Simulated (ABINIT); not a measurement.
# NbAl3 (I4/mmm) in ABINIT: a series of runs

The runs below take NbAl3 through relaxation of cell and atoms, single point, with LDA.

Program: ABINIT 10.8.3 (patched build). These are calculated values, not measurements. Logs are shortened: lines on timing, memory, paths and dates and some standing lists are left out, and cuts for length are marked. The log counts tension as positive stress, the text compression.

### 1 The structure

It takes space group I4/mmm (No. 139, tetragonal). Conventional cell: a = 3.834 Å, b = 3.834 Å, c = 8.585 Å, α = 90.00°, β = 90.00°, γ = 90.00°. Around Nb (site symmetry 4/mmm) lie 12 Al at 2.71 to 2.88 Å. Around Al (site symmetry -4m2) lie 8 Al at 2.71 to 2.88 Å and 4 Nb at 2.88 Å. Al (site symmetry 4/mmm) is surrounded by 4 Nb at 2.71 Å and 8 Al at 2.88 Å.

The cell comes from a database or a generator and needn't be the stable form of this composition.

### 2 Relaxation of cell and atoms, LDA

Contents of run.abi:

```
# Pseudopotentials
pp_dirpath "./"
pseudos "Nb.upf, Al.upf"

# Structure
acell 3*1.0
rprim
    -3.6225727095     3.6225727095     8.1115555720
     3.6225727095    -3.6225727095     8.1115555720
     3.6225727095     3.6225727095    -8.1115555720
ntypat 2
znucl 41 13
natom 4
typat 1 2 2 2
chkprim 0
chksymtnons 0
tolsym 1.0e-6
xred
            0.0            0.0            0.0
            1/4            3/4            1/2
            3/4            1/4            1/2
            1/2            1/2            0.0

# Plane-wave basis
ecut 1115.666836 eV
ecutsm 0.5

# k points
kptopt 1
ngkpt 8 8 8
nshiftk 1
shiftk 0.0 0.0 0.0

# Exchange and correlation
ixc 7

# Bands and occupations
nband 15
occopt 3
tsmear 0.05 eV

# SCF cycle
nstep 80
tolvrs 1.0e-12

# Output
iomode 3
prteig 0
prtebands 0
prtwf 0
prtden 0

# Relaxation
ionmov 2
optcell 2
ntime 50
tolmxf 2.0e-5
dilatmx 1.08
```

Potentials or basis: PseudoDojo NC SR LDA v0.4.1 standard.

On the command line:

```bash
$ mpirun --bind-to none -np 4 abinit run.abi > log 2>&1
```

run.abo:

```text
.Version 10.8.3 of ABINIT
 Symmetries : space group I4/m m m (#139); Bravais tI (body-center tetrag.)
================================================================================
 Values of the parameters that define the memory need of the present run
     intxc =       0    ionmov =       2      iscf =       7    lmnmax =       6
     lnmax =       6     mgfft =      60  mpssoang =       3    mqgrid =    3001
     natom =       4  nloc_mem =       1    nspden =       1   nspinor =       1
    nsppol =       1      nsym =      16    n1xccc =    2501    ntypat =       2
    occopt =       3   xclevel =       1
       mpw =        6756          nfft =      216000          nkpt =          59
================================================================================
================================================================================

--------------------------------------------------------------------------------
------------- Echo of variables that govern the present computation ------------
--------------------------------------------------------------------------------
 -outvars: echo values of preprocessed input variables --------
            acell      1.0000000000E+00  1.0000000000E+00  1.0000000000E+00 Bohr
              amu      9.29063800E+01  2.69815390E+01
          chkprim           0
      chksymtnons           0
          dilatmx      1.08000000E+00
             ecut      4.10000000E+01 Hartree
           ecutsm      5.00000000E-01 Hartree
           ionmov           2
                       outvar_i_n : Printing only first  50 k-points.
              ixc           7
                       outvar_i_n : Printing only first  50 k-points.
         kptrlatt        8    0    0      0    8    0      0    0    8
          kptrlen      5.79611634E+01
            natom           4
            nband          15
            ngfft          60      60      60
             nkpt          59
            nstep          80
             nsym          16
            ntime          50
           ntypat           2
                       prtocc : prtvol=0, do not print more k-points.
           occopt           3
          optcell           2
           prtden           0
        prtebands           0
           prteig           0
            prtwf           0
            rprim     -3.6225727095E+00  3.6225727095E+00  8.1115555720E+00
                       3.6225727095E+00 -3.6225727095E+00  8.1115555720E+00
                       3.6225727095E+00  3.6225727095E+00 -8.1115555720E+00
          spgroup         139
           tolmxf      2.00000000E-05
           tolsym      1.00000000E-06
           tolvrs      1.00000000E-12
           tsmear      1.83746611E-03 Hartree
            typat      1  2  2  2
                       outvars : Printing only first  50 k-points.
           xangst      0.0000000000E+00  0.0000000000E+00  0.0000000000E+00
                       1.9169829214E+00  0.0000000000E+00  2.1462251754E+00
                       0.0000000000E+00  1.9169829214E+00  2.1462251754E+00
                       2.3009549094E-17  2.3009549094E-17  4.2924503508E+00
            xcart      0.0000000000E+00  0.0000000000E+00  0.0000000000E+00
                       3.6225727095E+00  0.0000000000E+00  4.0557777860E+00
                       0.0000000000E+00  3.6225727095E+00  4.0557777860E+00
                       4.3481746067E-17  4.3481746067E-17  8.1115555720E+00
             xred      0.0000000000E+00  0.0000000000E+00  0.0000000000E+00
                       2.5000000000E-01  7.5000000000E-01  5.0000000000E-01
                       7.5000000000E-01  2.5000000000E-01  5.0000000000E-01
                       5.0000000000E-01  5.0000000000E-01  1.2003001611E-17
            znucl       41.00000   13.00000

================================================================================

 chkinp: Checking input parameters for consistency.

================================================================================
== DATASET  1 ==================================================================

--- !DatasetInfo
iteration_state: {dtset: 1, }
dimensions: {natom: 4, nkpt: 59, mband: 15, nsppol: 1, nspinor: 1, nspden: 1, mpw: 6756, }
cutoff_energies: {ecut:  41.0, pawecutdg:  -1.0, }
electrons: {nelect:   2.20000000E+01, charge:   0.00000000E+00, occopt:   3.00000000E+00, tsmear:   1.83746611E-03, }
meta: {optdriver: 0, ionmov: 2, optcell: 2, iscf: 7, paral_kgb: 0, }
...

 Exchange-correlation functional for the present dataset will be:
  LDA: Perdew-Wang 92 LSD fit to Ceperley-Alder data - ixc=7
  J.P.Perdew and Y.Wang, PRB 45, 13244 (1992)

 Real(R)+Recip(G) space primitive vectors, cartesian coordinates (Bohr,Bohr^-1):
 R(1)= -3.6225727  3.6225727  8.1115556  G(1)=  0.0000000  0.1380235  0.0616405
 R(2)=  3.6225727 -3.6225727  8.1115556  G(2)=  0.1380235  0.0000000  0.0616405
 R(3)=  3.6225727  3.6225727 -8.1115556  G(3)=  0.1380235  0.1380235  0.0000000
 Unit cell volume ucvol=  4.2579285E+02 bohr^3
 Angles (23,13,12)=  1.35631005E+02  1.35631005E+02  6.45513263E+01 degrees

 getcut: wavevector=  0.0000  0.0000  0.0000  ngfft=  60  60  60
         ecut(hartree)=     47.822   => boxcut(ratio)=   2.00997

--- Pseudopotential description ------------------------------------------------
- pspini: atom type   1  psp file is ./Nb.upf
  41.00000  13.00000  180309                  znucl, zion, pspdat
12 -1012 2 -1 1640                            pspcod,pspxc,lmax,lloc,mmax
     nproj     2     2     2

- pspini: atom type   2  psp file is ./Al.upf
  13.00000   3.00000  180309                  znucl, zion, pspdat
12 -1012 2 -1 1854                            pspcod,pspxc,lmax,lloc,mmax
     nproj     2     2     2

   3.81491066E+02                                ecore*ucvol(ha*bohr**3)
--------------------------------------------------------------------------------

================================================================================

=== [ionmov= 2] Broyden-Fletcher-Goldfarb-Shanno method (forces)
================================================================================

--- Iteration: ( 1/50) Internal Cycle: (1/1)
--------------------------------------------------------------------------------

---SELF-CONSISTENT-FIELD CONVERGENCE--------------------------------------------

--- !BeginCycle
iteration_state: {dtset: 1, itime: 1, icycle: 1, }
solver: {iscf: 7, nstep: 80, nline: 4, wfoptalg: 0, }
tolerances: {tolvrs: 1.00E-12, }
...

     iter   Etot(hartree)      deltaE(h)  residm     vres2
 ETOT  1  -69.349677252698    -6.935E+01 8.929E-02 1.491E+03
 ETOT  2  -69.214761050829     1.349E-01 4.767E-02 4.691E+03
 ETOT  3  -69.497696233657    -2.829E-01 1.875E-02 2.504E+01
 ETOT  4  -69.499179957176    -1.484E-03 1.015E-02 2.748E+00
 ETOT  5  -69.499321073498    -1.411E-04 1.916E-03 1.885E-01
 ETOT  6  -69.499332383309    -1.131E-05 2.131E-03 1.726E-03
 ETOT  7  -69.499332487201    -1.039E-07 5.370E-04 1.262E-05
 ETOT  8  -69.499332488046    -8.452E-10 9.662E-04 1.404E-08
 ETOT  9  -69.499332488055    -8.328E-12 2.984E-04 4.371E-08
 ETOT 10  -69.499332488056    -1.648E-12 5.324E-04 2.089E-09
 ETOT 11  -69.499332488055     1.023E-12 2.044E-04 1.962E-11
 ETOT 12  -69.499332488057    -1.208E-12 3.387E-04 1.229E-13
[... 623 lines left out ...]
  1.62702561701834E-30  2.95822839457879E-31  1.13853206252991E-46
 -1.47911419728940E-31  2.95822839457879E-31  7.64888700594464E-48
 -1.47911419728940E-31  2.95822839457879E-31  7.64888700594464E-48
 Scale of Primitive Cell (acell) [bohr]
  9.49541219773169E+00  9.49541219773169E+00  9.49541219773169E+00
 Real space primitive translations (rprimd) [bohr]
 -3.57965795374268E+00  3.57965795374268E+00  8.03336484128820E+00
  3.57965795374267E+00 -3.57965795374267E+00  8.03336484128820E+00
  3.57965795374268E+00  3.57965795374268E+00 -8.03336484128820E+00
 Unitary Cell Volume (ucvol) [Bohr^3]=  4.11756575879722E+02
 Angles (23,13,12)= [degrees]
  1.35705506893053E+02  1.35705506893053E+02  6.44359562079592E+01
 Lengths [Bohr]
  9.49541219773169E+00  9.49541219773169E+00  9.49541219773169E+00
 Stress tensor in cartesian coordinates (strten) [Ha/bohr^3]
 -2.79139915591864E-08  0.00000000000000E+00  0.00000000000000E+00
  0.00000000000000E+00 -2.79139915591864E-08  0.00000000000000E+00
  0.00000000000000E+00  0.00000000000000E+00 -7.14506476783873E-08
 Total energy (etotal) [Ha]= -6.95004058894575E+01

 Difference of energy with previous step (new-old):
           Absolute (Ha)=-5.09600E-09
           Relative     =-7.33233E-11

 At Broyd/MD step   6, gradients are converged :
  max grad (force/stress) = 7.1451E-06 < tolmxf= 2.0000E-05 ha/bohr (free atoms)

================================================================================

 ----iterations are completed or convergence reached----

 Mean square residual over all n,k,spin=   14.942E-08; max=  13.159E-05
 reduced coordinates (array xred) for    4 atoms
       0.000000000000      0.000000000000      0.000000000000
       0.250000000000      0.750000000000      0.500000000000
       0.750000000000      0.250000000000      0.500000000000
       0.500000000000      0.500000000000      0.000000000000
 rms dE/dt=  7.0420E-31; max dE/dt=  1.7749E-30; dE/dt below (all hartree)
    1      -0.000000000000     -0.000000000000      0.000000000000
    2       0.000000000000      0.000000000000      0.000000000000
    3       0.000000000000      0.000000000000      0.000000000000
    4       0.000000000000      0.000000000000      0.000000000000

 cartesian coordinates (angstrom) at end:
    1      0.00000000000000     0.00000000000000     0.00000000000000
    2      1.89427341066319     0.00000000000000     2.12553679899756
    3     -0.00000000000000     1.89427341066319     2.12553679899757
    4     -0.00000000000000     0.00000000000000     4.25107359799513

 cartesian forces (hartree/bohr) at end:
    1      0.00000000000000     0.00000000000000     0.00000000000000
    2     -0.00000000000000    -0.00000000000000    -0.00000000000000
    3     -0.00000000000000     0.00000000000000    -0.00000000000000
    4     -0.00000000000000     0.00000000000000    -0.00000000000000
 frms,max,avg= 1.0844514E-31 2.2725993E-31   0.000E+00  0.000E+00  0.000E+00 h/b

 cartesian forces (eV/Angstrom) at end:
    1      0.00000000000000     0.00000000000000     0.00000000000000
    2     -0.00000000000000    -0.00000000000000    -0.00000000000000
    3     -0.00000000000000     0.00000000000000    -0.00000000000000
    4     -0.00000000000000     0.00000000000000    -0.00000000000000
 frms,max,avg= 5.5764733E-30 1.1686175E-29   0.000E+00  0.000E+00  0.000E+00 e/A
 length scales=  9.495412197732  9.495412197732  9.495412197732 bohr
              =  5.024755739761  5.024755739761  5.024755739761 angstroms
 Fermi (or HOMO) energy (hartree) =   0.38643   Average Vxc (hartree)=  -0.41181
 Eigenvalues (hartree) for nkpt=  59  k points:
 kpt#   1, nband= 15, wtk=  0.00195, kpt=  0.0000  0.0000  0.0000 (reduced coord)
  -1.61078   -0.73789   -0.73789   -0.73230   -0.00371    0.24155    0.28041    0.28259
   0.30671    0.30671    0.38781    0.44834    0.44834    0.45795    0.47112
      occupation numbers for kpt#   1
   2.00000    2.00000    2.00000    2.00000    2.00000    2.00000    2.00000    2.00000
   2.00000    2.00000    0.64108    0.00000    0.00000    0.00000    0.00000
 prteigrs : prtvol=0 or 1, do not print more k-points.

--- !EnergyTerms
iteration_state     : {dtset: 1, itime: 6, icycle: 1, }
comment             : Components of total free energy in Hartree
kinetic             :  2.09960843490422E+01
hartree             :  1.44116223568847E+01
xc                  : -1.64985179386922E+01
Ewald energy        : -4.86498707314607E+01
psp_core            :  9.26496596777249E-01
local_psp           : -4.98062358530064E+01
non_local_psp       :  9.12012745388350E+00
internal            : -6.95002937665717E+01
'-kT*entropy'       : -1.12122885836007E-04
total_energy        : -6.95004058894575E+01
total_energy_eV     : -1.89120238891048E+03
band_energy         : -4.20621978051114E+00
...

 Cartesian components of stress tensor (hartree/bohr^3)
  sigma(1 1)= -2.79139916E-08  sigma(3 2)=  0.00000000E+00
  sigma(2 2)= -2.79139916E-08  sigma(3 1)=  0.00000000E+00
  sigma(3 3)= -7.14506477E-08  sigma(2 1)=  0.00000000E+00

-Cartesian components of stress tensor (GPa)         [Pressure=  1.2482E-03 GPa]
- sigma(1 1)= -8.21257985E-04  sigma(3 2)=  0.00000000E+00
- sigma(2 2)= -8.21257985E-04  sigma(3 1)=  0.00000000E+00
- sigma(3 3)= -2.10215063E-03  sigma(2 1)=  0.00000000E+00

== END DATASET(S) ==============================================================
================================================================================

 -outvars: echo values of variables after computation  --------
            acell      9.4954121977E+00  9.4954121977E+00  9.4954121977E+00 Bohr
           etotal     -6.9500405889E+01
            fcart      1.2395996068E-31  1.8593994102E-31  1.3809103282E-31
                      -4.1319986893E-32 -2.2725992791E-31 -1.1967889511E-31
                      -4.1319986893E-32  2.0659993446E-32 -9.2060688548E-33
                      -4.1319986893E-32  2.0659993446E-32 -9.2060688548E-33
            rprim     -3.7698815799E-01  3.7698815799E-01  8.4602592010E-01
                       3.7698815799E-01 -3.7698815799E-01  8.4602592010E-01
                       3.7698815799E-01  3.7698815799E-01 -8.4602592010E-01
           strten     -2.7913991559E-08 -2.7913991559E-08 -7.1450647678E-08
                       0.0000000000E+00  0.0000000000E+00  0.0000000000E+00
           xangst      6.8817616006E-32  1.4367346252E-47  3.0802183986E-32
                       1.8942734107E+00  5.8750472325E-16  2.1255367990E+00
                      -1.1750094465E-16  1.8942734107E+00  2.1255367990E+00
                      -3.2976586715E-16  3.7523980075E-16  4.2510735980E+00
             xred      3.6228711732E-33  2.1787518266E-32  1.8164647093E-32
                       2.5000000000E-01  7.5000000000E-01  5.0000000000E-01
                       7.5000000000E-01  2.5000000000E-01  5.0000000000E-01
                       5.0000000000E-01  5.0000000000E-01  1.2003001611E-17
 Calculation completed.
```

It took 7.2 min on 4 MPI ranks of Arm Neoverse V1, shared host; peak memory 0.52 GiB.

What came out:

| Property | Result |
| --- | --- |
| Free energy | -1891.2024 eV |
| Relaxed volume | 15.25 Å³/atom |
| Relaxed cell | a = 5.025 Å, b = 5.025 Å, c = 5.025 Å, α = 135.71°, β = 135.71°, γ = 64.44° |
| Space group after relaxing (to 0.05 Å) | I4/mmm (No. 139) |
| Energy gained by relaxing | 7.3 meV/atom |
| Ionic steps | 6 |
| Pressure after relaxing | 0.0 GPa |
| Band gap on the k mesh | none (metal or under the smearing width) |

The path:
```tsv
step	energy change (eV)	largest force (eV/Å)	pressure (GPa)	volume (Å³)
1	0.0000	0.0000	-4.34	63.10
2	-0.0185	0.0000	-2.69	62.26
3	-0.0292	0.0000	0.12	60.96
4	-0.0292	0.0000	0.00	61.02
5	-0.0292	0.0000	0.00	61.02
6	-0.0292	0.0000	0.00	61.02
```

Final structure:
```
Nb Al
1.0
    -1.89427    1.89427    4.25107
     1.89427   -1.89427    4.25107
     1.89427    1.89427   -4.25107
Nb Al
1 3
Direct
  0.00000 0.00000 0.00000
  0.25000 0.75000 0.50000
  0.75000 0.25000 0.50000
  0.50000 0.50000 0.00000
```

### 3 Single point, LDA (cell relaxed)

Contents of run.abi:

```
# Pseudopotentials
pp_dirpath "./"
pseudos "Nb.upf, Al.upf"

# Structure
acell 5.024755741 5.024755741 5.024755741 Angstrom
rprim
    -0.3769881578     0.3769881578     0.8460259203
     0.3769881578    -0.3769881578     0.8460259203
     0.3769881578     0.3769881578    -0.8460259203
ntypat 2
znucl 41 13
natom 4
typat 1 2 2 2
xcart
     0.0000000000     0.0000000000     0.0000000000
     1.8942734100     0.0000000000     2.1255368000
     0.0000000000     1.8942734100     2.1255368000
     0.0000000000     0.0000000000     4.2510736000 Angstrom
chkprim 0
chksymtnons 0
tolsym 1.0e-6

# Plane-wave basis
ecut 41.0

# k points
kptopt 1
ngkpt 8 8 8
nshiftk 1
shiftk 0.0 0.0 0.0

# Exchange and correlation
ixc 7

# Bands and occupations
nband 15
occopt 3
tsmear 0.05 eV

# SCF cycle
nstep 100
tolvrs 1.0e-10

# Output
iomode 3
prtwf 0
prtden 0
prteig 0
prtebands 0
enunit 2
```

Potentials or basis: PseudoDojo NC SR LDA v0.4.1 standard.

On the command line:

```bash
$ mpirun --bind-to none -np 4 abinit run.abi > log 2>&1
```

Wall time 74 s (4 MPI ranks of Arm Neoverse V1, shared host); peak memory 0.48 GiB.

It converged, with:

| Property | Result |
| --- | --- |
| Free energy | -1891.2025 eV |
| Pressure | 0.0 GPa |
| Band gap on the k mesh | none (metal or under the smearing width) |
| Valence electrons inside the program's atomic spheres | Nb 9.51; Al 0.97, 1.00 |

Levels at points of the mesh, in eV from the Fermi level:
| k point | band 9 | band 10 | band 11 | band 12 | band 13 | band 14 |
| --- | --- | --- | --- | --- | --- | --- |
| (0.00, 0.00, 0.00) | -2.17 | -2.17 | 0.04 | 1.68 | 1.68 | 1.95 |
| (0.50, 0.00, 0.00) | -2.21 | -1.35 | -0.38 | 1.56 | 1.86 | 2.85 |
| (0.50, 0.50, 0.00) | -2.93 | -2.66 | -2.15 | 1.62 | 1.75 | 2.70 |
| (0.50, 0.50, 0.50) | -1.10 | -1.07 | -0.14 | -0.14 | 0.21 | 3.09 |
